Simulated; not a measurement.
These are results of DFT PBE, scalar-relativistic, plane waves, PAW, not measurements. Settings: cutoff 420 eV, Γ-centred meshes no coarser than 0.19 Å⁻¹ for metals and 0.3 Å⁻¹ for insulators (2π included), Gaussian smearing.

These are static lattice energies at zero pressure. Larger cells and other orderings weren't all tried, so the list isn't exhaustive. The k mesh leaves about 4 meV/atom of noise in metals. No run is spin-polarised.

4 distinct structures were compared, and 2 of them are shown here.

(1) Which of these relaxed structures of Na2In is the lowest in energy?
A.

```cif
data_structure
_symmetry_space_group_name_H-M 'Fd-3m:1'
_symmetry_Int_Tables_number 227
_cell_length_a 8.9122
_cell_length_b 8.9122
_cell_length_c 8.9122
_cell_angle_alpha 90.000
_cell_angle_beta 90.000
_cell_angle_gamma 90.000
_cell_volume 707.86
loop_
_atom_site_label
_atom_site_type_symbol
_atom_site_symmetry_multiplicity
_atom_site_Wyckoff_symbol
_atom_site_fract_x
_atom_site_fract_y
_atom_site_fract_z
_atom_site_occupancy
Na1 Na 16 c 0.12500 0.12500 0.12500 1
In1 In 8 b 0.00000 0.00000 0.50000 1
```

B.

```cif
data_structure
_symmetry_space_group_name_H-M 'C222_1'
_symmetry_Int_Tables_number 20
_cell_length_a 8.8914
_cell_length_b 13.9328
_cell_length_c 11.7414
_cell_angle_alpha 90.000
_cell_angle_beta 90.000
_cell_angle_gamma 90.000
_cell_volume 1454.55
loop_
_atom_site_label
_atom_site_type_symbol
_atom_site_symmetry_multiplicity
_atom_site_Wyckoff_symbol
_atom_site_fract_x
_atom_site_fract_y
_atom_site_fract_z
_atom_site_occupancy
Na1 Na 4 b 0.50000 0.43239 0.25000 1
Na2 Na 4 a 0.59301 0.00000 0.50000 1
Na3 Na 8 c 0.69564 0.20027 0.67031 1
Na4 Na 8 c 0.27626 0.87767 0.45825 1
Na5 Na 8 c 0.41204 0.63642 0.41773 1
In1 In 8 c 0.54488 0.21353 0.37875 1
In2 In 8 c 0.67491 0.94892 0.77598 1
```

Results:

(1) B. The C222_1 (No. 20) one; the other lies 184 meV/atom higher.

Cost: 6 of the runs behind this (PBE cell relaxation) took 36 s to 3.9 min of wall time each (median 65 s), on 1 to 8 threads of AMD EPYC 7R43 (Zen 3) or Intel Xeon 6975P-C (Granite Rapids), where recorded. Launch command of the longest: `dft run input.yaml --threads 8 --pin off --max-ram 20480MiB --backend cpu --events-out ev --progress --plain --runs-dir out`. Some hosts were shared, and the program was a development build.
